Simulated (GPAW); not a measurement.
CSO:

```
S O C
1.0
     3.29399    1.90179    2.02352
    -3.29399    1.90179    2.02352
     0.00000   -3.80357    2.02352
S O C
1 1 1
Direct
  0.54100 0.54100 0.54100
  0.99149 0.99149 0.99149
  0.79770 0.79770 0.79770
```

The cell comes from a database or a generator and needn't be the stable form of this composition.

Program: GPAW 26.7.0. Alike in all runs: no spin polarisation; cell as given; smearing fermi-dirac 0.05 eV.

Task: Order these runs on this cell by their band gap on the k mesh, lowest first.
A. level HSE06; potentials or basis GPAW PAW data sets (gpaw-data 1.2.1), pw; k mesh 4 × 4 × 4; cutoff (eV) 600; maxiter 60; ranks 8; symmetry point_group=False
B. level r2SCAN; potentials or basis GPAW PAW data sets (gpaw-data 1.2.1), pw; k mesh 5 × 5 × 5; cutoff (eV) 800; maxiter 150; band path GPZQGFP1Q1LZ; band points 100
C. level LDA; potentials or basis the program's PAW data sets (release 1.2.1) made for this functional, pw; k mesh 5 × 5 × 5; cutoff (eV) 800; maxiter 150; band path GPZQGFP1Q1LZ; band points 100

Result: C (4.83 eV), B (5.41 eV), A (6.27 eV).

Caveats: exact exchange converges slowly with the k mesh, and this mesh is small (some runs); forces of over 1 eV/Å show positions far from the minimum, so gaps and moduli don't describe the material at rest (some runs).

A k mesh can miss the band edges.

Not every run made on this cell is shown here.

Wall-clock times with 3 atoms in the input: LDA band structure, 2.4 min on one thread of Arm Neoverse V1; r2SCAN band structure, 5.8 min on one thread of Arm Neoverse V2; HSE06 single point, 21 min on 8 MPI ranks of Intel Xeon Platinum 8488C (Sapphire Rapids). Each time covers all that its run computed. The hosts were shared, so the times are rough.
